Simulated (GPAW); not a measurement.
# Si (P6/mmm) in GPAW: settings compared

The runs below take Si through relaxation of cell and atoms, single point, with r2SCAN, PBE.

Everything below comes from runs of GPAW 26.7.0. Logs are shortened: lines on timing, memory, paths and dates and some standing lists are left out, and cuts for length are marked. The log counts tension as positive stress, the text compression.

## 1. The crystal as given

The structure is hexagonal, space group P6/mmm (No. 191). Conventional cell: a = 2.621 Å, b = 2.621 Å, c = 2.466 Å, α = 90.00°, β = 90.00°, γ = 120.00°. Around Si (site symmetry 6/mmm) lie 8 Si at 2.47 to 2.62 Å.

This isn't the form of Si at room conditions, which is diamond.

## 2. Relaxation of cell and atoms, r2SCAN

File run.py:

```python
from ase.filters import FrechetCellFilter
from ase.io import read, write
from ase.optimize import BFGS
from gpaw import GPAW, PW

atoms = read('POSCAR')

calc = GPAW(mode=PW(600),
            xc='MGGA_X_R2SCAN+MGGA_C_R2SCAN',
            kpts={'size': (12, 12, 11), 'gamma': True},
            occupations={'name': 'fermi-dirac', 'width': 0.05},
            nbands=8,
            convergence={'density': 1e-05, 'forces': 0.0001},
            maxiter=150,
            txt='gpaw.txt')
atoms.calc = calc
opt = BFGS(FrechetCellFilter(atoms), trajectory='relax.traj', logfile='-')
done = opt.run(fmax=0.02, steps=60)
calc.write('gs.gpw')
write('result.traj', atoms)
print('Converged:', done)
print('Cell:', atoms.cell.cellpar().round(4))
print('Volume:', round(atoms.get_volume(), 4))
print(atoms.get_scaled_positions().round(5))
```

File POSCAR:

```
Si
1.0
    2.6205428149      0.0000000000      0.0000000000
   -1.3102714075      2.2694566494      0.0000000000
    0.0000000000      0.0000000000      2.4663543900
Si
1
Direct
    0.0000000000      0.0000000000      0.0000000000
```

Potentials or basis: GPAW PAW data sets (gpaw-data 1.2.1), pw.

Command:

```sh
OMP_NUM_THREADS=1 python run.py
```

gpaw.txt:

```text
__  _  _
 | _ |_)|_||  |
 |__||  | ||/\| - 26.7.0

Input parameters:
  mode=PW(ecut=600.0),
  convergence={'density': 1e-05, 'forces': 0.0001},
  kpts=MonkhorstPack(size=(12, 12, 11), gamma=True),
  maxiter=150,
  nbands=8,
  occupations=Occupations(name='fermi-dirac', width=0.05),
  xc=XC(name='MGGA_X_R2SCAN+MGGA_C_R2SCAN')

Diagonalizing LCAO Hamiltonian
Converting LCAO to pw mode

       Si

Atoms  # Å, Bohr magnetons
|   | symbol |        x |        y |        z |    initial magnetic moments |
|---|--------|----------|----------|----------|-----------------------------|
| 0 |     Si | 0.000000 | 0.000000 | 0.000000 | ( 0.0000,  0.0000,  0.0000) |

Unit cell  # Å
| periodic |         x |        y |        z |  lengths |     angles |
|----------|-----------|----------|----------|----------|------------|
|      yes |  2.620543 | 0.000000 | 0.000000 | 2.620543 |  90.000000 |
|      yes | -1.310271 | 2.269457 | 0.000000 | 2.620543 |  90.000000 |
|      yes |  0.000000 | 0.000000 | 2.466354 | 2.466354 | 120.000000 |

Number of symmetries: 24
Symmetry operations  # r_c * U_cc + t_c -> r_c
|    | kind |            matrix            |
|----|------|------------------------------|
|  0 |  σ   |  1, 1, 0,  0,-1, 0,  0, 0, 1 |
|  1 |  C2  |  1, 1, 0,  0,-1, 0,  0, 0,-1 |
|  2 |  C6  |  1, 1, 0, -1, 0, 0,  0, 0, 1 |
|  3 |  S6  |  1, 1, 0, -1, 0, 0,  0, 0,-1 |
|  4 |  E   |  1, 0, 0,  0, 1, 0,  0, 0, 1 |
|  5 |  σ   |  1, 0, 0,  0, 1, 0,  0, 0,-1 |
|  6 |  σ   |  1, 0, 0, -1,-1, 0,  0, 0, 1 |
|  7 |  C2  |  1, 0, 0, -1,-1, 0,  0, 0,-1 |
|  8 |  σ   |  0, 1, 0,  1, 0, 0,  0, 0, 1 |
|  9 |  C2  |  0, 1, 0,  1, 0, 0,  0, 0,-1 |
| 10 |  C3  |  0, 1, 0, -1,-1, 0,  0, 0, 1 |
| 11 |  S3  |  0, 1, 0, -1,-1, 0,  0, 0,-1 |
| 12 |  C6  |  0,-1, 0,  1, 1, 0,  0, 0, 1 |
| 13 |  S6  |  0,-1, 0,  1, 1, 0,  0, 0,-1 |
| 14 |  σ   |  0,-1, 0, -1, 0, 0,  0, 0, 1 |
| 15 |  C2  |  0,-1, 0, -1, 0, 0,  0, 0,-1 |
| 16 |  σ   | -1, 0, 0,  1, 1, 0,  0, 0, 1 |
| 17 |  C2  | -1, 0, 0,  1, 1, 0,  0, 0,-1 |
| 18 |  C2  | -1, 0, 0,  0,-1, 0,  0, 0, 1 |
| 19 |  i   | -1, 0, 0,  0,-1, 0,  0, 0,-1 |
| 20 |  C3  | -1,-1, 0,  1, 0, 0,  0, 0, 1 |
| 21 |  S3  | -1,-1, 0,  1, 0, 0,  0, 0,-1 |
[... 103 lines left out ...]
convergence criteria:
- Maximum integral of absolute [dens]ity change: 1e-05 electrons / valence electron
- Maximum change in the atomic [forces] across last 2 cycles: 0.0001 eV/Ang OR
Maximum error relative to the maximum force is below inf
- Maximum [total energy] change in last 3 cyles: 0.0005 eV / valence electron
- Maximum integral of absolute [eigenst]ate change: 4e-08 eV^2 / valence electron
maximum number of iterations: 150

SCF iterations
|iter     | |      energy | eigst |  dens |force |
|---------|-|-------------|-------|-------|------|
|iter:   1| |   -8.651024 | -0.09 |       |      |
|iter:   2| |   -8.170490 | -1.70 | -1.14 |      |
|iter:   3| |-12557.319094 | +4.17 | -1.12 |      |
|iter:   4| |   -4.302669 | +2.90 | +1.54 |      |
|iter:   5| |   -8.200195 | +0.18 | -0.94 |      |
|iter:   6| |   -8.215552 | -2.48 | -1.73 |      |
|iter:   7| |   -8.215648 | -4.68 | -1.76 |      |
|iter:   8| |   -8.215759c| -4.68 | -2.05 |      |
|iter:   9| |   -8.215752c| -5.77 | -3.09 |      |
|iter:  10| |   -8.215752c| -6.63 | -3.17 |      |
|iter:  11| |   -8.215752c| -8.37c| -4.07 |      |
|iter:  12| |   -8.215752c| -7.64c| -4.34 |      |
|iter:  13| |   -8.215752c| -8.20c| -4.56 |      |
|iter:  14| |   -8.215752c| -8.58c| -4.89 |      |
|iter:  15| |   -8.215752c| -9.30c| -5.50c|      |
|iter:  16| |   -8.215752c|-11.17c| -6.83c|-25.27c|

Converged in 16 steps
Energy contributions relative to reference atoms: (reference = -7886.344250)

Energy contributions:
  Kinetic:           3.207125
  Coulomb:          -1.606516
  Zero:             -0.025043
  External:          0.000000
  Xc:               -9.789884
  Entropy:          -0.002868
  Spinorbit:         0.000000
  ----------------------------
  Free energy:      -8.217186
  Extrapolated:     -8.215752

dipole moment: (-2.845891, -4.929228, -5.356887)  # |e|*Ang

Fermi level: 8.970
Eigenvalues  # (at kpt = [-0.000, -0.000, 0.000])
| band index |      eig [eV] | occ [0-2] |
|------------|---------------|-----------|
|          0 |        -5.920 |     2.000 |
|          1 |        16.885 |     0.000 |
|          2 |        17.448 |     0.000 |
|          3 |        20.094 |     0.000 |
|          4 |        20.094 |     0.000 |
|          5 |        22.021 |     0.000 |
|          6 |        22.021 |     0.000 |
|          7 |        28.007 |     0.000 |

No gap
No difference between direct/indirect transitions

Stress tensor  # eV/Ang^3
|         x |         y |         z |
|-----------|-----------|-----------|
| -0.005390 | -0.000000 |  0.000000 |
| -0.000000 | -0.005390 |  0.000000 |
|  0.000000 |  0.000000 | -0.034950 |

Forces  # eV/Ang
|        x |        y |       z |
|----------|----------|---------|
| -0.00000 | -0.00000 | 0.00000 |  # Si   0

Interpolating wave functions to new cell

       Si

Atoms  # Å, Bohr magnetons
|   | symbol |         x |         y |        z |    initial magnetic moments |
|---|--------|-----------|-----------|----------|-----------------------------|
| 0 |     Si | -0.000000 | -0.000000 | 0.000000 | ( 0.0000,  0.0000,  0.0000) |

Unit cell  # Å
| periodic |         x |        y |        z |  lengths |     angles |
|----------|-----------|----------|----------|----------|------------|
|      yes |  2.623504 | 0.000000 | 0.000000 | 2.623504 |  90.000000 |
|      yes | -1.311752 | 2.272021 | 0.000000 | 2.623504 |  90.000000 |
|      yes |  0.000000 | 0.000000 | 2.484483 | 2.484483 | 120.000000 |

Number of symmetries: 24
Symmetry operations  # r_c * U_cc + t_c -> r_c
|    | kind |            matrix            |
|----|------|------------------------------|
|  0 |  σ   |  1, 1, 0,  0,-1, 0,  0, 0, 1 |
|  1 |  C2  |  1, 1, 0,  0,-1, 0,  0, 0,-1 |
|  2 |  C6  |  1, 1, 0, -1, 0, 0,  0, 0, 1 |
|  3 |  S6  |  1, 1, 0, -1, 0, 0,  0, 0,-1 |
|  4 |  E   |  1, 0, 0,  0, 1, 0,  0, 0, 1 |
|  5 |  σ   |  1, 0, 0,  0, 1, 0,  0, 0,-1 |
|  6 |  σ   |  1, 0, 0, -1,-1, 0,  0, 0, 1 |
|  7 |  C2  |  1, 0, 0, -1,-1, 0,  0, 0,-1 |
|  8 |  σ   |  0, 1, 0,  1, 0, 0,  0, 0, 1 |
|  9 |  C2  |  0, 1, 0,  1, 0, 0,  0, 0,-1 |
| 10 |  C3  |  0, 1, 0, -1,-1, 0,  0, 0, 1 |
| 11 |  S3  |  0, 1, 0, -1,-1, 0,  0, 0,-1 |
| 12 |  C6  |  0,-1, 0,  1, 1, 0,  0, 0, 1 |
| 13 |  S6  |  0,-1, 0,  1, 1, 0,  0, 0,-1 |
| 14 |  σ   |  0,-1, 0, -1, 0, 0,  0, 0, 1 |
| 15 |  C2  |  0,-1, 0, -1, 0, 0,  0, 0,-1 |
| 16 |  σ   | -1, 0, 0,  1, 1, 0,  0, 0, 1 |
| 17 |  C2  | -1, 0, 0,  1, 1, 0,  0, 0,-1 |
| 18 |  C2  | -1, 0, 0,  0,-1, 0,  0, 0, 1 |
| 19 |  i   | -1, 0, 0,  0,-1, 0,  0, 0,-1 |
| 20 |  C3  | -1,-1, 0,  1, 0, 0,  0, 0, 1 |
| 21 |  S3  | -1,-1, 0,  1, 0, 0,  0, 0,-1 |
[... 111 lines left out ...]
SCF iterations
|iter     | |      energy | eigst |  dens |force |
|---------|-|-------------|-------|-------|------|
|iter:   1| |   -9.308349 | -0.70 |       |      |
|iter:   2| |   -8.218979 | -1.07 | -1.69 |      |
|iter:   3| |   -8.219313 | -4.45 | -2.14 |      |
|iter:   4| |   -8.218989c| -5.03 | -2.17 |      |
|iter:   5| |   -8.218923c| -5.14 | -2.49 |      |
|iter:   6| |   -8.218924c| -7.19 | -2.92 |      |
|iter:   7| |   -8.218933c| -5.98 | -2.96 |      |
|iter:   8| |   -8.218934c| -8.84c| -3.14 |      |
|iter:   9| |   -8.218934c| -8.29c| -3.16 |      |
|iter:  10| |   -8.218935c| -7.97c| -3.24 |      |
|iter:  11| |   -8.218935c| -7.57c| -3.39 |      |
|iter:  12| |   -8.218935c| -7.89c| -3.63 |      |
|iter:  13| |   -8.218935c| -8.61c| -4.43 |      |
|iter:  14| |   -8.218935c| -7.90c| -5.20c|      |
|iter:  15| |   -8.218935c| -8.92c| -6.14c|-24.93c|

Converged in 15 steps
Energy contributions relative to reference atoms: (reference = -7886.344250)

Energy contributions:
  Kinetic:           2.777941
  Coulomb:          -1.288276
  Zero:             -0.024301
  External:          0.000000
  Xc:               -9.683077
  Entropy:          -0.002445
  Spinorbit:         0.000000
  ----------------------------
  Free energy:      -8.220158
  Extrapolated:     -8.218935

dipole moment: (-2.849572, -4.935603, -5.397142)  # |e|*Ang

Fermi level: 8.833
Eigenvalues  # (at kpt = [-0.000, -0.000, 0.000])
| band index |      eig [eV] | occ [0-2] |
|------------|---------------|-----------|
|          0 |        -5.951 |     2.000 |
|          1 |        16.698 |     0.000 |
|          2 |        17.058 |     0.000 |
|          3 |        19.992 |     0.000 |
|          4 |        19.992 |     0.000 |
|          5 |        21.932 |     0.000 |
|          6 |        21.932 |     0.000 |
|          7 |        27.908 |     0.000 |

No gap
No difference between direct/indirect transitions

Stress tensor  # eV/Ang^3
|         x |         y |         z |
|-----------|-----------|-----------|
| -0.002594 | -0.000000 |  0.000000 |
| -0.000000 | -0.002594 |  0.000000 |
|  0.000000 |  0.000000 | -0.017300 |

Forces  # eV/Ang
|        x |       y |       z |
|----------|---------|---------|
| -0.00000 | 0.00000 | 0.00000 |  # Si   0

Interpolating wave functions to new cell

       Si

Atoms  # Å, Bohr magnetons
|   | symbol |         x |         y |         z |    initial magnetic moments |
|---|--------|-----------|-----------|-----------|-----------------------------|
| 0 |     Si | -0.000000 | -0.000000 | -0.000000 | ( 0.0000,  0.0000,  0.0000) |

Unit cell  # Å
| periodic |         x |         y |        z |  lengths |     angles |
|----------|-----------|-----------|----------|----------|------------|
|      yes |  2.626380 |  0.000000 | 0.000000 | 2.626380 |  90.000000 |
|      yes | -1.313190 |  2.274512 | 0.000000 | 2.626380 |  90.000000 |
|      yes | -0.000000 | -0.000000 | 2.502705 | 2.502705 | 120.000000 |

Number of symmetries: 24
Symmetry operations  # r_c * U_cc + t_c -> r_c
|    | kind |            matrix            |
|----|------|------------------------------|
|  0 |  σ   |  1, 1, 0,  0,-1, 0,  0, 0, 1 |
|  1 |  C2  |  1, 1, 0,  0,-1, 0,  0, 0,-1 |
|  2 |  C6  |  1, 1, 0, -1, 0, 0,  0, 0, 1 |
|  3 |  S6  |  1, 1, 0, -1, 0, 0,  0, 0,-1 |
|  4 |  E   |  1, 0, 0,  0, 1, 0,  0, 0, 1 |
|  5 |  σ   |  1, 0, 0,  0, 1, 0,  0, 0,-1 |
|  6 |  σ   |  1, 0, 0, -1,-1, 0,  0, 0, 1 |
|  7 |  C2  |  1, 0, 0, -1,-1, 0,  0, 0,-1 |
|  8 |  σ   |  0, 1, 0,  1, 0, 0,  0, 0, 1 |
|  9 |  C2  |  0, 1, 0,  1, 0, 0,  0, 0,-1 |
| 10 |  C3  |  0, 1, 0, -1,-1, 0,  0, 0, 1 |
| 11 |  S3  |  0, 1, 0, -1,-1, 0,  0, 0,-1 |
| 12 |  C6  |  0,-1, 0,  1, 1, 0,  0, 0, 1 |
| 13 |  S6  |  0,-1, 0,  1, 1, 0,  0, 0,-1 |
| 14 |  σ   |  0,-1, 0, -1, 0, 0,  0, 0, 1 |
| 15 |  C2  |  0,-1, 0, -1, 0, 0,  0, 0,-1 |
| 16 |  σ   | -1, 0, 0,  1, 1, 0,  0, 0, 1 |
| 17 |  C2  | -1, 0, 0,  1, 1, 0,  0, 0,-1 |
| 18 |  C2  | -1, 0, 0,  0,-1, 0,  0, 0, 1 |
| 19 |  i   | -1, 0, 0,  0,-1, 0,  0, 0,-1 |
| 20 |  C3  | -1,-1, 0,  1, 0, 0,  0, 0, 1 |
| 21 |  S3  | -1,-1, 0,  1, 0, 0,  0, 0,-1 |
[... 111 lines left out ...]
SCF iterations
|iter     | |      energy | eigst |  dens |force |
|---------|-|-------------|-------|-------|------|
|iter:   1| |   -9.311374 | -0.69 |       |      |
|iter:   2| |   -8.219991 | -1.07 | -1.69 |      |
|iter:   3| |   -8.220330 | -4.44 | -2.14 |      |
|iter:   4| |   -8.220009c| -5.02 | -2.17 |      |
|iter:   5| |   -8.219948c| -5.15 | -2.50 |      |
|iter:   6| |   -8.219949c| -7.19 | -2.93 |      |
|iter:   7| |   -8.219957c| -5.98 | -2.97 |      |
|iter:   8| |   -8.219957c| -8.58c| -3.15 |      |
|iter:   9| |   -8.219957c| -8.19c| -3.17 |      |
|iter:  10| |   -8.219958c| -7.97c| -3.27 |      |
|iter:  11| |   -8.219958c| -7.65c| -3.43 |      |
|iter:  12| |   -8.219959c| -7.93c| -3.67 |      |
|iter:  13| |   -8.219959c| -8.19c| -4.55 |      |
|iter:  14| |   -8.219959c| -8.05c| -5.28c|      |
|iter:  15| |   -8.219959c| -9.10c| -6.22c|-25.36c|

Converged in 15 steps
Energy contributions relative to reference atoms: (reference = -7886.344250)

Energy contributions:
  Kinetic:           2.363439
  Coulomb:          -0.979828
  Zero:             -0.023590
  External:          0.000000
  Xc:               -9.578803
  Entropy:          -0.002354
  Spinorbit:         0.000000
  ----------------------------
  Free energy:      -8.221136
  Extrapolated:     -8.219959

dipole moment: (-2.853136, -4.941776, -5.437566)  # |e|*Ang

Fermi level: 8.702
Eigenvalues  # (at kpt = [-0.000, -0.000, 0.000])
| band index |      eig [eV] | occ [0-2] |
|------------|---------------|-----------|
|          0 |        -5.982 |     2.000 |
|          1 |        16.510 |     0.000 |
|          2 |        16.675 |     0.000 |
|          3 |        19.891 |     0.000 |
|          4 |        19.891 |     0.000 |
|          5 |        21.845 |     0.000 |
|          6 |        21.845 |     0.000 |
|          7 |        27.811 |     0.000 |

No gap
No difference between direct/indirect transitions

Stress tensor  # eV/Ang^3
|         x |         y |        z |
|-----------|-----------|----------|
| -0.000308 | -0.000000 | 0.000000 |
| -0.000000 | -0.000308 | 0.000000 |
|  0.000000 |  0.000000 | 0.000086 |

Forces  # eV/Ang
|       x |        y |       z |
|---------|----------|---------|
| 0.00000 | -0.00000 | 0.00000 |  # Si   0

# Writing to gs.gpw (mode='')
```

Run time: 81 s. Hardware: 1 thread of Arm Neoverse V2, shared host; peak memory 0.23 GiB.

Results:

```yaml
Free_energy: -8.2211 eV
Relaxed_volume: 14.95 Å³/atom
Relaxed_cell: a = 2.626 Å, b = 2.626 Å, c = 2.503 Å, α = 90.00°, β = 90.00°, γ = 120.00°
Space_group_after_relaxing_to_0.05_Å: P6/mmm (No. 191)
Energy_gained_by_relaxing: 4.2 meV/atom
Ionic_steps: 3
Pressure_after_relaxing: 0.0 GPa
Band_gap_on_the_k_mesh: none (metal or under the smearing width)
```

Step by step:
| step | energy change (eV) | largest force (eV/Å) | pressure (GPa) | volume (Å³) |
| --- | --- | --- | --- | --- |
| 1 | 0.0000 | 0.0000 | 2.44 | 14.67 |
| 2 | -0.0032 | 0.0000 | 1.20 | 14.81 |
| 3 | -0.0042 | 0.0000 | 0.03 | 14.95 |

Final structure:
```
Si
1.0
     2.62638    0.00000    0.00000
    -1.31319    2.27451    0.00000
     0.00000    0.00000    2.50270
Si
1
Direct
  0.00000 0.00000 0.00000
```

Caveat: the real-space grid changes only in steps as the cell moves; the PAW data sets were made with another functional, which shifts forces and pressure a little.

## 3. Single point, PBE

File run.py:

```python
from ase.dft.bandgap import bandgap
from ase.io import read, write
from ase.units import GPa
from gpaw import GPAW, PW

atoms = read('Si.xyz')

calc = GPAW(mode=PW(600),
            xc='PBE',
            kpts={'size': (12, 12, 11), 'gamma': True},
            occupations={'name': 'fermi-dirac', 'width': 0.05},
            nbands=8,
            convergence={'density': 1e-05, 'energy': 1e-05},
            maxiter=150,
            txt='gpaw.txt')
atoms.calc = calc
energy = atoms.get_potential_energy()
forces = atoms.get_forces()
stress = atoms.get_stress()
calc.write('gs.gpw')
write('result.traj', atoms)
print(f'Energy: {energy:.6f} eV')
print('Forces (eV/A):')
print(forces.round(4))
print('Stress (GPa):', (stress / GPa).round(3))
print('Fermi level:', round(calc.get_fermi_level(), 4), 'eV')
print(f'Gap: {bandgap(calc)[0]:.4f} eV, direct: {bandgap(calc, direct=True)[0]:.4f} eV')
```

File Si.xyz:

```xyz
1
Lattice="2.6205428149 0.0000000000 0.0000000000 -1.3102714075 2.2694566494 0.0000000000 0.0000000000 0.0000000000 2.4663543900" Properties=species:S:1:pos:R:3 pbc="T T T"
Si     0.0000000000      0.0000000000      0.0000000000
```

Potentials or basis: GPAW PAW data sets (gpaw-data 1.2.1), pw.

Command:

```sh
OMP_NUM_THREADS=1 python run.py
```

Wall time 6.6 s (1 thread of Arm Neoverse V2, shared host); peak memory 0.13 GiB.

Results (log left out):

```yaml
Free_energy: -5.0957 eV
Pressure: 3.6 GPa
Band_gap_on_the_k_mesh: none (metal or under the smearing width)
```

Stress tensor (GPa, compression positive):
```
2.11 0.00 0.00
0.00 2.11 0.00
0.00 0.00 6.49
```

Levels at points of the mesh, in eV from the Fermi level:
| k point | band 1 | band 2 | band 3 | band 4 |
| --- | --- | --- | --- | --- |
| (0.00, 0.00, 0.00) | -14.12 | 7.54 | 8.06 | 10.42 |
| (0.50, 0.50, 0.00) | -7.60 | -6.79 | 5.21 | 6.55 |

Caveat: the density grid can change from cell to cell, which puts small steps into energies and stress.
